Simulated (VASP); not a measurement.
A run of VASP 6.6.1 is set up as follows.

Contents of INCAR:

```
SYSTEM = BaO2
PREC = Accurate
ENCUT = 550
EDIFF = 1E-6
ISMEAR = 0
SIGMA = 0.1
LREAL = .FALSE.
LASPH = .TRUE.
NELM = 80
ALGO = Normal
ISIF = 2
LWAVE = .FALSE.
LCHARG = .FALSE.
GGA = PE
NBANDS = 18
```

KPOINTS

```
Automatic mesh
0
G
  10 10 10
  0 0 0
```

POSCAR

```
BaO2
4.3259
   -0.439399893664      0.439399893664      0.783490140780
    0.439399893664     -0.439399893664      0.783490140780
    0.439399893664      0.439399893664     -0.783490140780
Ba O
1 2
Direct
    0.0000000000      0.0000000000      0.0000000000
    0.6093000000      0.6093000000      0.0000000000
    0.3907000000      0.3907000000      0.0000000000
```

Potentials or basis: VASP PAW PBE potentials, release 64 (Ba_sv_GW, O_GW).

The run is started by

```sh
$ cat potpaw_PBE.64/Ba_sv_GW/POTCAR potpaw_PBE.64/O_GW/POTCAR > POTCAR
$ mpirun -np 1 vasp_std > vasp.out
```

(1) Estimate the largest force.

(2) What does it give for the pressure?

(3) Estimate the band gap on the k mesh.

## Answers

(1) 0.164 eV/Å.

(2) 3.0 GPa.

(3) 2.27 eV, direct.

Caveat: spin-orbit coupling is left out, which moves the levels of the heavy elements.

Cost: the PBE single point behind this (3 atoms in its input) took 62 s of wall time on one MPI rank of Intel Xeon 6975P-C (Granite Rapids). The host was shared with other jobs, which can slow a run.
